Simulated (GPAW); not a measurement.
Crystal: TiAu.

```
CELL_PARAMETERS angstrom
2.98648 0.00000 0.00000
-1.49324 2.58636 0.00000
0.00000 0.00000 4.55402
ATOMIC_POSITIONS crystal
Au 0.33333 0.66667 0.50000
Ti 0.00000 0.00000 0.00000
```

Measurements of this composition are mostly on another form, of space group No. 51.

| Quantity | Value |
| --- | --- |
| Program | GPAW 26.7.0 |
| Task | relaxation of cell and atoms |
| Functional | PBEsol |
| Dispersion | D4 |
| Potentials or basis | PAW data sets generated in the run's folder for this functional |
| Cutoff | 600 eV |
| Basis | pw |
| k mesh | 9 × 9 × 5 |
| Occupations | fermi-dirac, width 0.05 eV |
| Spin | no spin polarisation |

At the start: pressure -8.5 GPa; volume 17.59 Å³/atom.

Problem. Where does the relaxation end?

Solution. Over 9 steps the energy falls by 30.6 meV/atom and the volume is 16.37 Å³/atom (-6.9 %); space group P-6m2 (No. 187, to 0.05 Å).

Step by step:
| step | energy change (eV) | largest force (eV/Å) | pressure (GPa) | volume (Å³) |
| --- | --- | --- | --- | --- |
| 1 | 0.0000 | 0.0000 | -8.50 | 35.18 |
| 2 | -0.0297 | 0.0000 | -6.06 | 34.48 |
| 3 | -0.0533 | 0.0000 | 0.60 | 32.91 |
| 4 | -0.0544 | 0.0000 | -0.01 | 33.02 |
| 5 | -0.0560 | 0.0000 | -0.57 | 33.11 |
| 6 | -0.0589 | 0.0000 | -1.25 | 33.14 |
| 7 | -0.0606 | 0.0000 | -1.09 | 33.01 |
| 8 | -0.0613 | 0.0000 | -0.38 | 32.81 |
| 9 | -0.0612 | 0.0000 | -0.04 | 32.74 |

Final structure:
```cif
data_structure
_symmetry_space_group_name_H-M 'P 1'
_symmetry_Int_Tables_number 1
_cell_length_a 2.8735
_cell_length_b 2.8735
_cell_length_c 4.5785
_cell_angle_alpha 90.000
_cell_angle_beta 90.000
_cell_angle_gamma 120.000
_cell_volume 32.74
loop_
_atom_site_label
_atom_site_type_symbol
_atom_site_fract_x
_atom_site_fract_y
_atom_site_fract_z
_atom_site_occupancy
Au1 Au 0.33333 0.66667 0.50000 1
Ti1 Ti 0.00000 0.00000 0.00000 1
```

Caveat: with these Cu and Au data sets, volumes or pressures lay over 1.5 % or 2 GPa off other programs in two to four cells of ten; the real-space grid changes only in steps as the cell moves; pairwise dispersion overbinds metals, which lowers pressure and volume.

Cost: the PBEsol+D4 cell relaxation behind this (2 atoms in its input) took 3.5 min (wall time) on one thread of Arm Neoverse V2. The host was shared with other jobs, which can slow a run.
